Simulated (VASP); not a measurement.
Write the native input for VASP 6.6.1 that does the following.

- Task: single point
- Functional: PBE
- Potentials or basis: VASP PAW PBE potentials, release 64 (Zr_sv, Si)
- Cutoff: 520 eV
- k mesh: 5 × 5 × 6
- Occupations: fermi-dirac, width 0.05 eV
- Spin: no spin polarisation
- Further INCAR settings: ALGO = Normal; EDIFF = 1e-07; NBANDS = 50

The structure of Zr3Si lies in POSCAR:

```
Zr3Si
1.0
    6.1173840222      0.0000000000      0.0000000000
   -3.0586920111      5.2978099679      0.0000000000
    0.0000000000      0.0000000000      4.9710860000
Zr Si
6 2
Direct
    0.1656900000      0.3458800000      0.2447670000
    0.1658310000      0.8211560000      0.2470790000
    0.6535890000      0.8181030000      0.2489550000
    0.8347800000      0.6601160000      0.7495080000
    0.8321880000      0.1746100000      0.7505200000
    0.3444840000      0.1727880000      0.7463770000
    0.3277640000      0.6606820000      0.7411910000
    0.6677130000      0.3365920000      0.2440080000
```

The cell comes from a database or a generator and needn't be the stable form of this composition.

The cell isn't the ideal one: atoms moved at random, drawn with an rms of 0.05 Å.

These files were run (other wordings do the same):

INCAR

```
ALGO = Normal
EDIFF = 1E-7
ENCUT = 520
GGA = PE
ISIF = 2
ISMEAR = -1
LASPH = T
LCHARG = T
LELF = T
LREAL = F
LVHAR = T
LWAVE = F
NBANDS = 50
NELM = 80
PREC = Accurate
SIGMA = 0.05
```

KPOINTS

```
k-points
0
Gamma
  5 5 6
```

Potentials or basis: VASP PAW PBE potentials, release 64 (Zr_sv, Si).

Command:

```sh
$ cat potpaw_PBE.64/Zr_sv/POTCAR potpaw_PBE.64/Si/POTCAR > POTCAR
$ mpirun -np 1 vasp_std > vasp.out
```

It gave:

| Quantity | Value |
| --- | --- |
| Pressure | -0.7 GPa |
| Largest force | 0.461 eV/Å |
| Band gap on the k mesh | none (metal or under the smearing width) |

It took 6.3 min on 1 thread of Intel(R) Xeon(R) 6975P-C (Granite Rapids), with other jobs on the host, peak memory 0.57 GiB.
